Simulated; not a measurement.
# Ca4Sb2O: a relaxation, part 2 of 3

The task: find the equilibrium cell of Ca4Sb2O.

DFT PBE, scalar-relativistic, plane waves, PAW. Earlier steps stand in the parts before.

## Step 3: The relaxation

input.yaml

```yaml
crystal:
  lattice:
    - [-2.3385, 2.3385, 8.171]
    - [2.3385, -2.3385, 8.171]
    - [2.3385, 2.3385, -8.171]
  atoms:
    - { symbol: Ca, position: [0.5, 0.0, 0.5] }
    - { symbol: Ca, position: [0.0, 0.5, 0.5] }
    - { symbol: Ca, position: [0.3332, 0.3332, 0.0] }
    - { symbol: Ca, position: [0.6668, 0.6668, 0.0] }
    - { symbol: Sb, position: [0.1387, 0.1387, 0.0] }
    - { symbol: Sb, position: [0.8613, 0.8613, 0.0] }
    - { symbol: O, position: [0.5, 0.5, 0.0] }
basis:
  ecutwfc: 420
kpoints:
  mp_grid: { grid: [8, 8, 8] }
hamiltonian:
  xc: pbe
scf:
  occupations: { method: gaussian, width: 0.02 }
output:
  forces: true
  stress: true
  eigenvalues: true
  write_density: true
  write_potential: true
  elf: true
  volumetric_format: npy
relax:
  adjacent_minimum: "off"
  f_tol: 0.005
  max_steps: 80
  cell: { stress_tol: 0.05 }
```

On the command line:

```bash
dft run input.yaml --threads 4 --pin off --max-ram 9216MiB --backend cpu --events-out ev --progress --plain --runs-dir out
```

The log of the run:

```text
Warning: RAYON_NUM_THREADS=4 ignored (pool sized by the plan → 4); use --threads N
basis.fft_grid_basis auto: the FFT boxes are laid along the combinations [[1, -1, 0], [0, 1, 0], [1, 0, 1]] of the cell's own vectors, 6.614, 8.815 and 4.677 Å long. The dense box has 45×60×32 points. Along the cell's own vectors, as sized, it would have 60×60×60, 2.50 times as many. Of the 16 symmetry operations that the crystal satisfies within crystal.symmetry.tolerance (time reversal apart; of a slab, those that keep its plane) the dense box along the cell's own vectors carries 16, and the one as laid loses 14 of those. basis.fft_grid_basis: typed keeps the cell's own vectors: state it where this run's energies or levels are differenced outside the engine with another run's, or held beside a run that keeps those vectors. Those combinations have planes normal to reciprocal vector 3, as the cell's own vectors have. Each planar average written beside output.write_density, output.write_potential has a row for each plane of the box: 32. The volumetric files lie along those combinations, not along the cell's own vectors: a cube or XSF file states them, and fields.json those of NumPy files.
Engine: dft, aarch64-unknown-linux-gnu
Pseudopotentials: kind: paw
Pseudopotential: Ca, paw, valence charge 10, recommended cutoff 420 eV (normal), Ca.paw
Pseudopotential: Sb, paw, valence charge 15, recommended cutoff 420 eV (normal), Sb.paw
Pseudopotential: O, paw, valence charge 6, recommended cutoff 420 eV (normal), O.paw
Functional definition: PBE
  parameter kappa = 0.804
  parameter beta = 0.06672455060314922
  exchange = pbe_x(kappa = kappa, mu = beta*pi^2/3)
  correlation = pbe_c(beta = beta)
Crystal: 7 atoms, lattice volume = 178.735 Å³
Basis set: ecut = 420 eV, 3507 PW (Γ), FFT grids on a1−a2, a2, a1+a3, exchange–correlation on 90×120×64 points (8 copies of the dense FFT grid, shifted against one another)
Bands: 46, of which v1, the nominal top of the filled ones, is band 38 counted from 1 (37 counted from 0)
Symmetry: 16 space group operations
Space group: I4/mmm (ITA 139), of the structure as read, at distance tolerance 5.6e-5 Å
k-points: 59 of 512
Non-local potential: Ca, projectors of the file, l = 0: 3, l = 1: 2, l = 2: 2
Non-local potential: Sb, projectors of the file, l = 0: 2, l = 1: 2, l = 2: 2, l = 3: 2
Non-local potential: O, projectors of the file, l = 0: 2, l = 1: 2, l = 2: 1
PAW form: soft (Blöchl's): semilocal exchange-correlation on the pseudo side does not see the compensation charge
PAW one-centre angular grid: Ca, 110 points (default); XC on 64 Gauss nodes
PAW one-centre angular grid: Sb, 590 points (default); XC on 64 Gauss nodes
PAW one-centre angular grid: O, 110 points (default); XC on 64 Gauss nodes
Initial density: superposition of atomic densities (neutral atoms: chi_scale 0, normalization atom), corrected by the library's trained network
Initial wavefunctions: pseudopotential atomic-orbital guess
Functional: x = pbe(κ = 0.804, μ = 0.2195149727645171), c = pbe(β = 0.06672455060314922)
SCF iter   1: F=—  HF=-20812.815901 eV  |F-HF|=—  |Δ(HF+E_count)|=         —  Δρ=1.15e-3  dr2=3.07e-3  ethr=1.77e-3  ⟨swp⟩=12.3  Hψ=14240  notcnv=0  defer=3
preconditioner: auto → Resta (q_TF=auto, 2.366 Å⁻¹)  ε∞=5.7  [insulator: Δε(μ)=0.911 eV  Ē_g=6.030 eV  σ=0.020 eV  W_gap=1.00  n_scr=42 (ndim 8)  ℏωp=13.0 eV  f_vac=0.000  D(μ)=0.00/eV (n_scr^D=0)  ε∞_Penn≈5.7]
SCF iter   2: F=—  HF=-20812.819072 eV  |F-HF|=—  |Δ(HF+E_count)|=   3.17e-3  Δρ=8.73e-4  dr2=2.31e-3  ethr=4.04e-6  ⟨swp⟩=3.4  Hψ=6405  notcnv=0  defer=115
SCF iter   3: F=—  HF=-20812.819129 eV  |F-HF|=—  |Δ(HF+E_count)|=   5.72e-5  Δρ=5.08e-4  dr2=5.62e-4  ethr=3.04e-6  ⟨swp⟩=2.0  Hψ=3285  notcnv=0  defer=115
SCF iter   4: F=—  HF=-20812.819220 eV  |F-HF|=—  |Δ(HF+E_count)|=   9.08e-5  Δρ=3.24e-4  dr2=2.72e-4  ethr=7.39e-7  ⟨swp⟩=2.0  Hψ=3278  notcnv=0  defer=115
SCF iter   5: F=—  HF=-20812.819174 eV  |F-HF|=—  |Δ(HF+E_count)|=   4.62e-5  Δρ=1.45e-4  dr2=6.81e-5  ethr=3.58e-7  ⟨swp⟩=2.0  Hψ=3271  notcnv=0  defer=115
SCF iter   6: F=—  HF=-20812.819212 eV  |F-HF|=—  |Δ(HF+E_count)|=   3.85e-5  Δρ=3.65e-5  dr2=6.43e-6  ethr=8.96e-8  ⟨swp⟩=2.0  Hψ=3237  notcnv=0  defer=115
SCF iter   7: F=—  HF=-20812.819211 eV  |F-HF|=—  |Δ(HF+E_count)|=   7.95e-7  Δρ=6.40e-6  dr2=1.21e-7  ethr=8.46e-9  ⟨swp⟩=2.0  Hψ=3231  notcnv=0  defer=115
SCF iter   8: F=-20812.819211 eV  HF=-20812.819211 eV  |F-HF|=7.55e-9  |Δ(HF+E_count)|=   3.37e-8  Δρ=2.42e-6  dr2=2.02e-8  ethr=1.32e-10  ⟨swp⟩=14.7  Hψ=18103  notcnv=0
SCF 1 converged in 8 iterations: F = -20812.819211 eV  dr2 = 2.02e-8
relax step   1: F+E_penalty+E_count = -20812.81921130 eV  Δ(F+E_penalty+E_count) = +0.000e0 eV  max|allowed force component| = 9.415e-2 eV/Å  Δτ_max = 0.0000 Å  P = +0.679 GPa  Ω = 178.735 Å³  (8 SCF iters, dr2 threshold 1.00e-7 eV, accepted)
Crystal: 7 atoms, lattice volume = 181.877 Å³
Basis set: ecut = 420 eV, 3587 PW (Γ), FFT grids on a1−a2, a2, a1+a3, exchange–correlation on 90×120×64 points (8 copies of the dense FFT grid, shifted against one another)
Initial density: handed on by an earlier stage of this run
Initial wavefunctions: those handed on with the density
iter 1 solved again at ethr=1.85e-5 eV; its pass at ethr=3.10e-3 eV (dr2=1.40e-2 eV) is discarded
SCF iter   1: F=—  HF=-20812.824859 eV  |F-HF|=—  |Δ(HF+E_count)|=         —  Δρ=1.93e-3  dr2=1.28e-2  ethr=1.85e-5  ⟨swp⟩=3.0  Hψ=14892  notcnv=0
preconditioner: auto → Resta (q_TF=auto, 2.359 Å⁻¹)  ε∞=5.6  [insulator: Δε(μ)=0.932 eV  Ē_g=6.017 eV  σ=0.020 eV  W_gap=1.00  n_scr=42 (ndim 8)  ℏωp=12.9 eV  f_vac=0.002  D(μ)=0.00/eV (n_scr^D=0)  ε∞_Penn≈5.6]
SCF iter   2: F=—  HF=-20812.822025 eV  |F-HF|=—  |Δ(HF+E_count)|=   2.83e-3  Δρ=9.82e-4  dr2=2.16e-3  ethr=1.68e-5  ⟨swp⟩=2.2  Hψ=4561  notcnv=0
SCF iter   3: F=—  HF=-20812.821516 eV  |F-HF|=—  |Δ(HF+E_count)|=   5.09e-4  Δρ=5.06e-4  dr2=5.22e-4  ethr=2.84e-6  ⟨swp⟩=2.0  Hψ=4133  notcnv=0
SCF iter   4: F=—  HF=-20812.821450 eV  |F-HF|=—  |Δ(HF+E_count)|=   6.51e-5  Δρ=2.16e-4  dr2=9.41e-5  ethr=6.87e-7  ⟨swp⟩=2.0  Hψ=3340  notcnv=0
SCF iter   5: F=—  HF=-20812.821439 eV  |F-HF|=—  |Δ(HF+E_count)|=   1.18e-5  Δρ=4.67e-5  dr2=6.43e-6  ethr=1.24e-7  ⟨swp⟩=2.0  Hψ=3388  notcnv=0
SCF iter   6: F=-20812.821441 eV  HF=-20812.821440 eV  |F-HF|=2.25e-7  |Δ(HF+E_count)|=   1.87e-6  Δρ=1.30e-5  dr2=3.59e-7  ethr=9.21e-10  ⟨swp⟩=10.8  Hψ=20092  notcnv=0
SCF 2 converged in 6 iterations: F = -20812.821441 eV  dr2 = 3.59e-7
relax step   2: F+E_penalty+E_count = -20812.82144070 eV  Δ(F+E_penalty+E_count) = -2.229e-3 eV  max|allowed force component| = 1.213e-1 eV/Å  Δτ_max = 0.0341 Å  P = -0.285 GPa  Ω = 181.877 Å³  energy of the carried Pulay correction = -1.549e-3 eV  (6 SCF iters, dr2 threshold 7.00e-7 eV, accepted)
Crystal: 7 atoms, lattice volume = 181.064 Å³
Basis set: ecut = 420 eV, 3547 PW (Γ), FFT grids on a1−a2, a2, a1+a3, exchange–correlation on 90×120×64 points (8 copies of the dense FFT grid, shifted against one another)
iter 1 solved again at ethr=1.86e-6 eV; its pass at ethr=3.10e-3 eV (dr2=1.41e-3 eV) is discarded
SCF iter   1: F=—  HF=-20812.826146 eV  |F-HF|=—  |Δ(HF+E_count)|=         —  Δρ=8.40e-4  dr2=1.88e-3  ethr=1.86e-6  ⟨swp⟩=3.0  Hψ=15068  notcnv=0
preconditioner: auto → Resta (q_TF=auto, 2.361 Å⁻¹)  ε∞=5.6  [insulator: Δε(μ)=0.924 eV  Ē_g=6.005 eV  σ=0.020 eV  W_gap=1.00  n_scr=42 (ndim 8)  ℏωp=12.9 eV  f_vac=0.001  D(μ)=0.00/eV (n_scr^D=0)  ε∞_Penn≈5.6]
SCF iter   2: F=—  HF=-20812.825701 eV  |F-HF|=—  |Δ(HF+E_count)|=   4.45e-4  Δρ=4.32e-4  dr2=3.88e-4  ethr=1.86e-6  ⟨swp⟩=2.0  Hψ=4117  notcnv=0
SCF iter   3: F=—  HF=-20812.825638 eV  |F-HF|=—  |Δ(HF+E_count)|=   6.25e-5  Δρ=2.37e-4  dr2=1.11e-4  ethr=5.11e-7  ⟨swp⟩=2.0  Hψ=4064  notcnv=0
SCF iter   4: F=—  HF=-20812.825614 eV  |F-HF|=—  |Δ(HF+E_count)|=   2.37e-5  Δρ=7.68e-5  dr2=1.31e-5  ethr=1.45e-7  ⟨swp⟩=2.0  Hψ=3340  notcnv=0
SCF iter   5: F=—  HF=-20812.825612 eV  |F-HF|=—  |Δ(HF+E_count)|=   2.49e-6  Δρ=1.75e-5  dr2=7.62e-7  ethr=1.73e-8  ⟨swp⟩=2.0  Hψ=3422  notcnv=0
SCF iter   6: F=-20812.825612 eV  HF=-20812.825612 eV  |F-HF|=1.17e-8  |Δ(HF+E_count)|=   1.33e-7  Δρ=4.49e-6  dr2=3.81e-8  ethr=9.21e-10  ⟨swp⟩=11.8  Hψ=18884  notcnv=0
SCF 3 converged in 6 iterations: F = -20812.825612 eV  dr2 = 3.81e-8
relax step   3: F+E_penalty+E_count = -20812.82561213 eV  Δ(F+E_penalty+E_count) = -4.171e-3 eV  max|allowed force component| = 5.073e-3 eV/Å  Δτ_max = 0.0183 Å  P = -0.028 GPa  Ω = 181.064 Å³  energy of the carried Pulay correction = -1.150e-3 eV  (6 SCF iters, dr2 threshold 7.00e-7 eV, accepted)
Crystal: 7 atoms, lattice volume = 180.938 Å³
iter 1 solved again at ethr=6.18e-8 eV; its pass at ethr=3.10e-3 eV (dr2=4.70e-5 eV) is discarded
SCF iter   1: F=—  HF=-20812.825702 eV  |F-HF|=—  |Δ(HF+E_count)|=         —  Δρ=9.73e-5  dr2=5.97e-5  ethr=6.18e-8  ⟨swp⟩=3.0  Hψ=14518  notcnv=0
preconditioner: auto → Resta (q_TF=auto, 2.361 Å⁻¹)  ε∞=5.6  [insulator: Δε(μ)=0.923 eV  Ē_g=6.010 eV  σ=0.020 eV  W_gap=1.00  n_scr=42 (ndim 8)  ℏωp=12.9 eV  f_vac=0.001  D(μ)=0.00/eV (n_scr^D=0)  ε∞_Penn≈5.6]
SCF iter   2: F=—  HF=-20812.825732 eV  |F-HF|=—  |Δ(HF+E_count)|=   3.00e-5  Δρ=4.78e-5  dr2=7.79e-6  ethr=6.18e-8  ⟨swp⟩=2.0  Hψ=3994  notcnv=0
SCF iter   3: F=—  HF=-20812.825730 eV  |F-HF|=—  |Δ(HF+E_count)|=   1.90e-6  Δρ=2.43e-5  dr2=1.10e-6  ethr=1.02e-8  ⟨swp⟩=2.0  Hψ=3413  notcnv=0
SCF iter   4: F=—  HF=-20812.825730 eV  |F-HF|=—  |Δ(HF+E_count)|=   1.14e-7  Δρ=1.20e-5  dr2=2.60e-7  ethr=1.45e-9  ⟨swp⟩=2.0  Hψ=3297  notcnv=0
SCF iter   5: F=—  HF=-20812.825730 eV  |F-HF|=—  |Δ(HF+E_count)|=   1.25e-8  Δρ=2.42e-6  dr2=1.67e-8  ethr=3.43e-10  ⟨swp⟩=2.0  Hψ=3340  notcnv=0
SCF iter   6: F=-20812.825730 eV  HF=-20812.825730 eV  |F-HF|=3.06e-10  |Δ(HF+E_count)|=   3.94e-9  Δρ=6.40e-7  dr2=9.94e-10  ethr=2.13e-11  ⟨swp⟩=8.0  Hψ=14175  notcnv=0
SCF 4 converged in 6 iterations: F = -20812.825730 eV  dr2 = 9.94e-10
relax step   4: F+E_penalty+E_count = -20812.82572955 eV  Δ(F+E_penalty+E_count) = -1.174e-4 eV  max|allowed force component| = 8.906e-4 eV/Å  Δτ_max = 0.0017 Å  P = +0.005 GPa  Ω = 180.938 Å³  energy of the carried Pulay correction = -1.089e-3 eV  (6 SCF iters, dr2 threshold 1.62e-8 eV, accepted)
Initial wavefunctions: pseudopotential atomic-orbital guess (no wavefunctions were taken with the density)
iter 1 solved again at ethr=1.22e-6 eV; its pass at ethr=3.10e-3 eV (dr2=9.27e-4 eV) is discarded
SCF iter   1: F=—  HF=-20812.826829 eV  |F-HF|=—  |Δ(HF+E_count)|=         —  Δρ=5.00e-5  dr2=4.70e-7  ethr=1.22e-6  ⟨swp⟩=3.4  Hψ=20713  notcnv=0
eigensolver tolerance schedule: the retry pair's looser diagonalisation over-reported the residual by 1973.17 of it (diagonalisation noise at 3.49 of the residual, at the tolerance the schedule requests for it); recorded, not acted on — ethr = c·dr2/N_el stays at c = 1.0e-1
preconditioner: auto → Resta (q_TF=auto, 2.361 Å⁻¹)  ε∞=5.6  [insulator: Δε(μ)=0.924 eV  Ē_g=6.011 eV  σ=0.020 eV  W_gap=1.00  n_scr=42 (ndim 8)  ℏωp=12.9 eV  f_vac=0.001  D(μ)=0.00/eV (n_scr^D=0)  ε∞_Penn≈5.6]
SCF iter   2: F=—  HF=-20812.826882 eV  |F-HF|=—  |Δ(HF+E_count)|=   5.32e-5  Δρ=2.46e-5  dr2=1.81e-7  ethr=6.18e-10  ⟨swp⟩=2.9  Hψ=5338  notcnv=0
SCF iter   3: F=—  HF=-20812.826887 eV  |F-HF|=—  |Δ(HF+E_count)|=   4.83e-6  Δρ=1.18e-5  dr2=2.17e-8  ethr=2.38e-10  ⟨swp⟩=2.0  Hψ=3194  notcnv=0
SCF iter   4: F=—  HF=-20812.826888 eV  |F-HF|=—  |Δ(HF+E_count)|=   1.32e-6  Δρ=4.36e-7  dr2=1.89e-10  ethr=2.85e-11  ⟨swp⟩=2.0  Hψ=3676  notcnv=0
SCF iter   5: F=-20812.826888 eV  HF=-20812.826888 eV  |F-HF|=7.64e-11  |Δ(HF+E_count)|=  2.22e-10  Δρ=1.96e-7  dr2=4.73e-11  ethr=1.00e-12  ⟨swp⟩=7.2  Hψ=12364  notcnv=0
SCF 5 converged in 5 iterations: F = -20812.826888 eV  dr2 = 4.73e-11
relax step   5: F+E_penalty+E_count = -20812.82688831 eV  Δ(F+E_penalty+E_count) = -1.159e-3 eV  max|allowed force component| = 8.880e-4 eV/Å  Δτ_max = 0.0000 Å  P = +0.015 GPa  Ω = 180.938 Å³  stress off target by 2.72e-2 GPa  SCF on the basis re-selected at this cell (its energy is not comparable with the rows above)  (5 SCF iters)
basis re-selected at this cell: Δ(F+E_penalty+E_count) = -1.159e-3 eV, ΔP = +0.009 GPa vs the last step (what re-selecting the basis moved, of the pressure what is left beyond the Pulay correction that the steps carried, after the strain that the cell walked since its last selection, with what the two solves' SCF thresholds leave and, on support functions, any second-order correction that the steps lacked; it is no measure of the basis error at this ecutwfc). This SCF's stress stands 2.72e-2 GPa from its target on what of the cell is left free (relax.cell.stress_tol is 5.00e-2 GPa) and its largest allowed force component is 8.88e-4 eV/Å (relax.f_tol is 5.00e-3 eV/Å): within both
SCF converged after 5 iterations
Free energy (F): -20812.826888 eV
Harris-Foulkes:  -20812.826888 eV  (|F-HF|=7.64e-11)
Internal energy: -20812.826888 eV  (E = F + TS)
E sigma→0 (E₀):  -20812.826888 eV
Fermi energy:    8.446722 eV
--- Per-component energies (eV) ---
  E_band       = -897.389727
  E_kinetic    = 1705.528174
  E_local      = -6803.810202  (includes V_loc(G=0)·N_el)
  E_nonlocal   = 1028.864494
  E_hartree    = 2718.942669
  E_xc         = -903.261327
  E_vxc        = -976.479163  (∫ρ·V_xc dr)
  E_paw        = -12745.576175  (= ΣΔE_a)
  E_vpaw       = -1289.380768  (= ΣTr[D̂ρ^β])
  E_aug_tail   = 0.002388  (compensation charges beyond the density's cutoff)
  E_ewald      = -5813.516908
  E_smearing   = -0.000000  (= −TS)
  E_closure    = -0.000000  (closes the sum)
  Σ components = -20812.826888   (vs F -20812.826888, Δ=0.00e0)
--- Forces (eV/Å), atoms counted from 1 ---
  atom   1  Ca     0.00000000     0.00000000    -0.00000000
  atom   2  Ca     0.00000000     0.00000000     0.00000000
  atom   3  Ca     0.00000000     0.00000000     0.00088801
  atom   4  Ca     0.00000000     0.00000000    -0.00088801
  atom   5  Sb    -0.00000000     0.00000000     0.00027734
  atom   6  Sb    -0.00000000     0.00000000    -0.00027734
  atom   7  O      0.00000000    -0.00000000    -0.00000000
  max |Σ_I F_I| component: 2.17e-18 eV/Å
--- Stress (GPa, compression-positive) ---
        0.027161       0.000000       0.000000
        0.000000       0.027161       0.000000
        0.000000       0.000000      -0.010034
  P = ⅓ Tr σ = 0.0148 GPa (0.148 kbar)
--- Band table (eV; the first three rows and the last of 59) ---
  k-point 0: bands = ["-33.1270", "-33.1244", "-32.4022", "-32.3238", "-19.4714", "-19.4711", "-19.4683", "-19.4663", "-19.4650", "-19.4650", "-19.4646", "-19.4646", "-19.4643", "-19.4635", "-14.1569", "-14.1408", "-14.1341", "-14.1341", "-14.1264", "-14.1264", "-13.6130", "-13.6130", "-13.4890", "-13.4028", "-13.2698", "-13.2698", "-9.6517", "-0.7275", "-0.1310", "4.4993", "5.0377", "5.0377", "5.0416", "7.1770", "7.1770", "7.9401", "7.9848", "7.9848", "9.3279", "9.4936", "9.6507", "9.8289", "10.1125", "10.1125", "10.4200", "11.2815"]
  k-point 1: bands = ["-33.1267", "-33.1245", "-32.3962", "-32.3294", "-19.4717", "-19.4715", "-19.4683", "-19.4663", "-19.4649", "-19.4648", "-19.4648", "-19.4646", "-19.4638", "-19.4632", "-14.1661", "-14.1471", "-14.1368", "-14.1266", "-14.1263", "-14.1259", "-13.6440", "-13.5607", "-13.4820", "-13.4083", "-13.3673", "-13.2603", "-9.5185", "-0.6109", "-0.0796", "4.4001", "4.7548", "4.8302", "5.3395", "6.8963", "6.9090", "7.0980", "7.4508", "7.6911", "9.5736", "9.7991", "10.1284", "10.2318", "10.3073", "10.3809", "11.0651", "11.4976"]
  k-point 2: bands = ["-33.1260", "-33.1247", "-32.3819", "-32.3427", "-19.4721", "-19.4719", "-19.4681", "-19.4662", "-19.4651", "-19.4649", "-19.4646", "-19.4646", "-19.4628", "-19.4625", "-14.1912", "-14.1497", "-14.1435", "-14.1308", "-14.1277", "-14.1212", "-13.7324", "-13.5560", "-13.4649", "-13.4360", "-13.4215", "-13.2328", "-9.2174", "-0.3324", "0.0092", "4.2168", "4.3542", "4.3820", "5.6496", "6.2399", "6.4471", "6.5580", "6.7778", "7.3028", "9.7580", "10.0829", "10.4909", "10.6968", "11.0360", "11.1519", "11.2011", "11.7437"]
  k-point 58: bands = ["-33.1267", "-33.1248", "-32.4022", "-32.3238", "-19.4713", "-19.4712", "-19.4676", "-19.4671", "-19.4656", "-19.4656", "-19.4641", "-19.4640", "-19.4640", "-19.4636", "-14.1559", "-14.1406", "-14.1384", "-14.1384", "-14.1221", "-14.1221", "-13.6129", "-13.6129", "-13.4905", "-13.4028", "-13.2699", "-13.2699", "-9.6511", "-0.4689", "-0.4513", "4.5976", "5.0414", "5.0414", "5.8394", "6.4297", "7.3037", "7.3037", "7.6949", "7.6949", "8.9084", "9.3491", "9.8703", "10.1774", "10.9049", "10.9049", "10.9229", "11.0341"]
--- Relaxed structure (4 steps of the walk, 4 accepted, 1 SCFs on fresh bases) ---
  F+E_penalty+E_count = -20812.82688831 eV   max|allowed force component| = 8.880e-4 eV/Å   (the final SCF, on the basis selected at the relaxed cell)
  cell:  # Å, volume = 180.9380 Å³
    - [-2.350614545371842, 2.350614545371842, 8.186661753115182]
    - [2.350614545371842, -2.350614545371842, 8.186661753115182]
    - [2.350614545371842, 2.350614545371842, -8.186661753115182]
  atoms:
    - { symbol: Ca, position: [0.5, -9.098677252181799e-20, 0.5] }
    - { symbol: Ca, position: [-9.098677252181802e-20, 0.5, 0.5] }
    - { symbol: Ca, position: [0.33460704715267836, 0.33460704715267836, 3.406935198432581e-38] }
    - { symbol: Ca, position: [0.6653929528473217, 0.6653929528473217, -1.5627678091728902e-35] }
    - { symbol: Sb, position: [0.13948406368061234, 0.13948406368061234, 1.5457481864547313e-35] }
    - { symbol: Sb, position: [0.8605159363193876, 0.8605159363193876, 8.197401554016533e-36] }
    - { symbol: O, position: [0.5, 0.5, -1.583952817280434e-35] }
```

It took 44 s on 4 threads of Arm Neoverse V1, shared host; peak memory 0.77 GiB.

The steps of the relaxation:

| step | E - E(step 1) (eV/cell) | largest force component (eV/Å) | pressure (GPa) | volume (Å³) |
| --- | --- | --- | --- | --- |
| 1 | 0.0000 | 0.0941 | 0.68 | 178.74 |
| 2 | -0.0022 | 0.1213 | -0.29 | 181.88 |
| 3 | -0.0064 | 0.0051 | -0.03 | 181.06 |
| 4 | -0.0065 | 0.0009 | 0.01 | 180.94 |
| 5 | -0.0077 | 0.0009 | 0.01 | 180.94 |

Step 1 is the start. Step 5 repeats the geometry before it on a plane-wave basis chosen anew for that cell, so its energy need not be comparable with the rows above.

Lengths and angles in the start's conventional setting:

|  | before | after | change |
| --- | --- | --- | --- |
| a (Å) | 4.677 | 4.701 | +0.5 % |
| b (Å) | 4.677 | 4.701 | +0.5 % |
| c (Å) | 16.342 | 16.373 | +0.2 % |
| volume (Å³/atom) | 25.53 | 25.85 | +1.2 % |
| shortest distance (Å) | 2.338 | 2.351 | +0.5 % |
| space group (0.01 Å) | I4/mmm | I4/mmm | same |

The run keeps the 16 symmetry operations of the start, so it could not have lowered the symmetry.

The maps below are laid out on this run's own conventional cell (a, b, c = 4.701, 4.701, 16.373 Å).

Density in a lattice plane of the grid's cell (edges 4.70 and 16.37 Å, at 0.000 of the third edge), which holds Ca and Sb and O.

Ten even steps from ' ' (0.02 e/Å³) to '@' (18.43 e/Å³):
```
            
..          
@@          
            
            
..          
--          
            
            
==    --    
            
            
--          
..          
            
            
@@          
..          
            
      --    
```
Columns run along the first of these edges and rows up along the second, over one cell in 6 and 20 even steps from the bottom left corner. Atoms in the plane (fractional): Ca at (0.50, 0.50), Ca at (0.50, 0.00), Ca at (0.00, 0.33), Ca at (0.00, 0.67), Sb at (0.00, 0.14), Sb at (0.00, 0.86), O at (0.00, 0.50).

ELF in the same plane.

Ten even steps from ' ' (0.00) to '@' (0.85):
```
##**..%%..**
..==**..**==
  --##::##--
++##**..**##
::::..  ..::
@@++  ..  ++
@@%%  ::  %%
::    ..    
%%++..%%..++
::@@%%%%%%@@
%%++..%%..++
::    ..    
@@%%  ::  %%
@@++  ..  ++
::::..  ..::
++##**..**##
  --##::##--
..==**..**==
##**..%%..**
::  @@%%@@  
```
Columns run along the first of these edges and rows up along the second, over one cell in 6 and 20 even steps from the bottom left corner. Atoms in the plane (fractional): Ca at (0.50, 0.50), Ca at (0.50, 0.00), Ca at (0.00, 0.33), Ca at (0.00, 0.67), Sb at (0.00, 0.14), Sb at (0.00, 0.86), O at (0.00, 0.50).

Both are smooth fields of the valence electrons: close to the nuclei they are not physical.

Outside the cores ELF peaks at 0.84 in the shell around O, 0.6 Å from O; 0.73 on the Sb–Ca line, 1.5 Å from Sb; 0.73 beside Sb, off the lines to its neighbours, 1.5 Å from Sb.

[end of part 2 of 3]
